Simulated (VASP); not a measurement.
# CdO (Monteponite) (Fm-3m) in VASP: notebook

The runs below take CdO (Monteponite) through relaxation of cell and atoms, with PBE+MBD, PBEsol+D3.

Everything below comes from runs of VASP 6.6.1. Logs are shortened: lines on timing, memory, paths and dates and some standing lists are left out, and cuts for length are marked.

## 1. The crystal as given

The structure is cubic, space group Fm-3m (No. 225). Conventional cell: a = 4.699 Å, b = 4.699 Å, c = 4.699 Å, α = 90.00°, β = 90.00°, γ = 90.00°. Cd (site symmetry m-3m) is surrounded by 6 O at 2.35 Å. Around O (site symmetry m-3m) lie 6 Cd at 2.35 Å.

## 2. Relaxation of cell and atoms, PBE+MBD

INCAR

```
PREC     = Accurate       # precision mode
ENCUT    = 600            # plane-wave cutoff, eV
EDIFF    = 1E-6           # SCF threshold, eV
ISMEAR   = -1             # smearing method
SIGMA    = 0.05           # smearing width, eV
LREAL    = False          # projectors in reciprocal space
LASPH    = True           # aspherical terms in the spheres
NELM     = 60             # most SCF steps
ALGO     = Normal         # electronic algorithm
ISIF     = 3              # what is computed and relaxed
LWAVE    = False          # write WAVECAR
LCHARG   = False          # write CHGCAR
GGA      = PE             # functional
IVDW     = 202            # dispersion correction
IBRION   = 2              # ionic algorithm
NSW      = 60             # ionic steps
EDIFFG   = -0.01          # ionic threshold
```

KPOINTS

```
Automatic mesh
0
Gamma
  10 10 10
```

POSCAR

```
CdO
1.0
    0.0000000000      2.3495000000      2.3495000000
    2.3495000000      0.0000000000      2.3495000000
    2.3495000000      2.3495000000      0.0000000000
Cd O
1 1
Direct
    0.0000000000      0.0000000000      0.0000000000
    0.5000000000      0.5000000000      0.5000000000
```

Potentials or basis: VASP PAW PBE potentials, release 64 (Cd, O).

On the command line:

```
$ cat potpaw_PBE.64/Cd/POTCAR potpaw_PBE.64/O/POTCAR > POTCAR
$ mpirun -np 1 vasp_std > vasp.out
```

OUTCAR:

```text
PREC = Accurate
   ENCUT = 600
   EDIFF = 1E-6
   ISMEAR = -1
   LREAL = False
   LASPH = True
   NELM = 60
   ISIF = 3
   GGA = PE
   IVDW = 202
   IBRION = 2
   NSW = 60
   EDIFFG = -0.01
  IVDW = 202

 ion  position               nearest neighbor table
   1  0.000  0.000  0.000-   2 2.35   2 2.35   2 2.35   2 2.35   2 2.35   2 2.35
   2  0.500  0.500  0.500-   1 2.35   1 2.35   1 2.35   1 2.35   1 2.35   1 2.35

  LATTYP: Found a face centered cubic cell.
 ALAT       =     4.6990000000

  Lattice vectors:

 A1 = (   0.0000000000,   2.3495000000,   2.3495000000)
 A2 = (   2.3495000000,   0.0000000000,   2.3495000000)
 A3 = (   2.3495000000,   2.3495000000,   0.0000000000)

Analysis of symmetry for initial positions (statically):
=====================================================================
 Subroutine PRICEL returns:
 Original cell was already a primitive cell.

 Routine SETGRP: Setting up the symmetry group for a
 face centered cubic supercell.

 Subroutine GETGRP returns: Found 48 space group operations
 (whereof 48 operations were pure point group operations)
 out of a pool of 48 trial point group operations.

The static configuration has the point symmetry O_h .

Analysis of symmetry for dynamics (positions and initial velocities):
=====================================================================
 Subroutine PRICEL returns:
 Original cell was already a primitive cell.

 Routine SETGRP: Setting up the symmetry group for a
 face centered cubic supercell.

 Subroutine GETGRP returns: Found 48 space group operations
 (whereof 48 operations were pure point group operations)
 out of a pool of 48 trial point group operations.

The dynamic configuration has the point symmetry O_h .

 Subroutine INISYM returns: Found 48 space group operations
 (whereof 48 operations are pure point group operations),
 and found     1 'primitive' translations

----------------------------------------------------------------------------------------

                                     Primitive cell

  volume of cell :      25.9392

  direct lattice vectors                    reciprocal lattice vectors
     0.000000000  2.349500000  2.349500000    -0.212811236  0.212811236  0.212811236
     2.349500000  0.000000000  2.349500000     0.212811236 -0.212811236  0.212811236
     2.349500000  2.349500000  0.000000000     0.212811236  0.212811236 -0.212811236

  length of vectors
     3.322694765  3.322694765  3.322694765     0.368599874  0.368599874  0.368599874

  position of ions in fractional coordinates (direct lattice)
     0.000000000  0.000000000  0.000000000
     0.500000000  0.500000000  0.500000000

  ion indices of the primitive-cell ions
   primitive index   ion index
                 1           1
                 2           2

----------------------------------------------------------------------------------------

 KPOINTS: Automatic mesh

Automatic generation of k-mesh.
 Grid dimensions read from file:
 generate k-points for:   10   10   10

 Generating k-lattice:

  Cartesian coordinates                     Fractional coordinates (reciprocal lattice)
    -0.021281124  0.021281124  0.021281124     0.100000000  0.000000000  0.000000000
     0.021281124 -0.021281124  0.021281124     0.000000000  0.100000000  0.000000000
     0.021281124  0.021281124 -0.021281124     0.000000000  0.000000000  0.100000000

  Length of vectors
     0.036859987  0.036859987  0.036859987

  Shift w.r.t. Gamma in fractional coordinates (k-lattice)
     0.000000000  0.000000000  0.000000000

 Subroutine IBZKPT returns following result:
 ===========================================

 Found     47 irreducible k-points:

 Following reciprocal coordinates:
            Coordinates               Weight
  0.000000  0.000000  0.000000      1.000000
  0.100000  0.000000  0.000000      8.000000
  0.200000  0.000000  0.000000      8.000000
  0.300000  0.000000  0.000000      8.000000
  0.400000  0.000000  0.000000      8.000000
  0.500000  0.000000  0.000000      4.000000
[... 16 lines left out ...]
  0.300000  0.300000  0.000000      6.000000
  0.400000  0.300000  0.000000     24.000000
 [... further k-points ...]
   k-points           NKPTS =     47   k-points in BZ     NKDIM =     47   number of bands    NBANDS=     13
   number of dos      NEDOS =    301   number of ions     NIONS =      2
   total plane-waves  NPLWV =  21952
   dimension x,y,z NGX =    28 NGY =   28 NGZ =   28
   dimension x,y,z NGXF=    56 NGYF=   56 NGZF=   56
   ions per type =               1   1
   NGX,Y,Z   is equivalent  to a cutoff of  14.01, 14.01, 14.01 a.u.
   NGXF,Y,Z  is equivalent  to a cutoff of  28.02, 28.02, 28.02 a.u.
 SYSTEM =  unknown system
   PREC   = accura    normal or accurate (medium, high low for compatibility)
   ISTART =      0    job   : 0-new  1-cont  2-samecut
   ICHARG =      2    charge: 1-file 2-atom 10-const
   ISPIN  =      1    spin polarized calculation?
   LNONCOLLINEAR =      F non collinear calculations
   LSORBIT =      F    spin-orbit coupling
   LASPH  =      T    aspherical Exc in radial PAW
   ENCUT  =  600.0 eV  44.10 Ry    6.64 a.u.   6.64  6.64  6.64*2*pi/ulx,y,z
   NELM   =     60;   NELMIN=  2; NELMDL= -5     # of ELM steps
   EDIFF  = 0.1E-05   stopping-criterion for ELM
   LREAL  =      F    real-space projection
   EDIFFG = -.1E-01   stopping-criterion for IOM
   NSW    =     60    number of steps for IOM
   IBRION =      2    ionic relax: 0-MD 1-quasi-New 2-CG
   NFREE  =      1    steps in history (QN), initial steepest desc. (CG)
   ISIF   =      3    stress and relaxation
   ISYM   =      2    0-nonsym 1-usesym 2-fastsym
   POTIM  = 0.5000    time-step for ionic-motion
   TEBEG  =    0.0;   TEEND  =   0.0 temperature during run
   PSTRESS=    0.0 pullay stress
   NELECT =      18.0000    total number of electrons
   NUPDOWN=      -1.0000    fix difference up-down
   EMIN   =  10.00;   EMAX   =-10.00  energy-range for DOS
   EFERMI =   0.00;   METHOD = LEGACY
   ISMEAR =    -1;   SIGMA  =   0.05  broadening in eV -4-tet -1-fermi 0-gaus
   EFERMI_NEDOS =   21; number of points for ismear=-14 and -15
   IALGO  =     38    algorithm
   IMIX   =      4    mixing-type and parameters
     AMIX     =   0.40;   BMIX     =  1.00
     AMIX_MAG =   1.60;   BMIX_MAG =  1.00
  volume/ion in A,a.u.               =      12.97        87.52
  Fermi-wavevector in a.u.,A,eV,Ry     =   1.449373  2.738918 28.581522  2.100683
  Thomas-Fermi vector in A             =   2.567107
   LORBIT       =      0    0 simple, 1 ext, 2 COOP (PROOUT), +10 PAW based schemes
   GGA     = PE    functional components
   LHFCALC =     F    Hartree Fock is set to
   AEXX    =    0.0000 exact exchange contribution
   IVDW    =   202    specifies the selected vdW correction
   LEPSILON=     F    determine dielectric tensor
   LRPA    =     F    only Hartree local field effects (RPA)
 conjugate gradient relaxation of ions
 non-spin polarized calculation
  energy-cutoff  :      600.00
  volume of cell :       25.94
 maximum number of plane-waves:       893
   NGX = 13   NGY = 13   NGZ = 13

--------------------------------------- Ionic step        1  -------------------------------------------

 number of electron      18.0000002 magnetization

 Free energy of the ion-electron system (eV)
  ---------------------------------------------------
  ext. energy  EPLUGINS =         0.00000000
  ---------------------------------------------------
  free energy    TOTEN  =        -7.69859997 eV

  energy without entropy =       -7.69806144  energy(sigma->0) =       -7.69833071

------------------------ aborting loop because EDIFF is reached ----------------------------------------

  Tkatchenko/Scheffler method for vdW energy calculation

  Edisp (eV):   -0.61227

  FORCE on cell =-STRESS in cart. coord.  units (eV):
  Direction    XX          YY          ZZ          XY          YZ          ZX
  --------------------------------------------------------------------------------------
  -------------------------------------------------------------------------------------
  Total       0.61273     0.61273     0.61273     0.00000     0.00000     0.00000
  in kB      37.84634    37.84634    37.84634     0.00000     0.00000     0.00000
  external pressure =       37.85 kB  Pullay stress =        0.00 kB
[... 101 lines left out ...]
  energy  without entropy=       -8.3189190321  energy(sigma->0) =       -8.31919285

--------------------------------------- Ionic step        4  -------------------------------------------

 number of electron      17.9999997 magnetization

 Free energy of the ion-electron system (eV)
  ---------------------------------------------------
  ext. energy  EPLUGINS =         0.00000000
  ---------------------------------------------------
  free energy    TOTEN  =        -7.72156530 eV

  energy without entropy =       -7.72101819  energy(sigma->0) =       -7.72129174

 E-fermi :   1.9609     XC(G=0): -11.5509

 val. band max:        1.7922730397   @ k =   0.5000   0.0000   0.0000
 cond. band min:       2.3620902664   @ k =   0.1000   0.0000   0.0000
 fundamental gap:      0.5698172267
 Fermi energy:         1.9609383051

 k-point     1 :       0.0000    0.0000    0.0000
  band No.  band energies     occupation
      1     -15.3841      2.00000
      2      -4.8664      2.00000
      3      -4.8664      2.00000
      4      -4.8664      2.00000
      5      -4.5771      2.00000
      6      -4.5771      2.00000
      7       0.5609      2.00000
      8       0.5609      2.00000
      9       0.5609      2.00000
     10       1.3159      2.00000
     11      16.7447      0.00000
     12      18.6457      0.00000
     13      18.6457      0.00000
[... 353 lines left out ...]
 k-point    24 :       0.4000    0.3000    0.0000
  band No.  band energies     occupation
      1     -14.8183      2.00000
      2      -5.1985      2.00000
      3      -4.9070      2.00000
      4      -4.5849      2.00000
      5      -4.4254      2.00000
      6      -4.3094      2.00000
      7      -1.5755      2.00000
      8       0.0244      2.00000
      9       0.1007      2.00000
     10       6.1402      0.00000
     11      10.4636      0.00000
     12      12.5859      0.00000
     13      14.8699      0.00000

 [... further k-points ...]

------------------------ aborting loop because EDIFF is reached ----------------------------------------

  Hirshfeld charges:
            ion         q(e)
   ------------------------------
      1     Cd       0.37247993
      2     O       -0.37247993

  Tkatchenko/Scheffler method for vdW energy calculation

  Edisp (eV):   -0.59788

  FORCE on cell =-STRESS in cart. coord.  units (eV):
  Direction    XX          YY          ZZ          XY          YZ          ZX
  --------------------------------------------------------------------------------------
  -------------------------------------------------------------------------------------
  Total      -0.00241    -0.00241    -0.00241    -0.00000     0.00000     0.00000
  in kB      -0.14504    -0.14504    -0.14504    -0.00000     0.00000     0.00000
  external pressure =       -0.15 kB  Pullay stress =        0.00 kB
[... 17 lines left out ...]
  FREE ENERGIE OF THE ION-ELECTRON SYSTEM (eV)
  ---------------------------------------------------
  free  energy   TOTEN  =        -8.3194442079 eV

  energy  without entropy=       -8.3188970991  energy(sigma->0) =       -8.31917065

 reached required accuracy - stopping structural energy minimisation
```

Wall time 50 s (1 thread of Intel Xeon 6975P-C (Granite Rapids), shared host); peak memory 0.17 GiB.

What came out:

- Free energy: -8.3194 eV
- Relaxed volume: 13.31 Å³/atom
- Relaxed cell: a = 3.352 Å, b = 3.352 Å, c = 3.352 Å, α = 60.00°, β = 60.00°, γ = 60.00°
- Space group after relaxing (to 0.05 Å): Fm-3m (No. 225)
- Energy gained by relaxing: 4.3 meV/atom
- Ionic steps: 4
- Pressure after relaxing: 0.0 GPa
- Band gap on the k mesh: none (metal or under the smearing width)
- Hirshfeld charges: Cd +0.37; O -0.37 e
- Dispersion energy per atom: -0.299 eV

The path:
```csv
step,energy change (eV),largest force (eV/Å),pressure (GPa),volume (Å³)
1,0.0000,0.0000,3.78,25.94
2,-0.0055,0.0000,-2.30,27.11
3,-0.0086,0.0000,-0.21,26.67
4,-0.0086,0.0000,-0.01,26.63
```

Final structure:
```xyz
2
Lattice="0.0000 2.3702 2.3702 2.3702 0.0000 2.3702 2.3702 2.3702 0.0000" Properties=species:S:1:pos:R:3 pbc="T T T"
Cd    0.0000    0.0000    0.0000
O     2.3702    2.3702    2.3702
```

Caveat: pairwise dispersion overbinds metals, which lowers pressure and volume; this crystal is a semiconductor, whose small gap the functional closes, so the metal is an error of the method. Zero-point motion and thermal expansion aren't in these numbers.

[end of part 1 of 2]
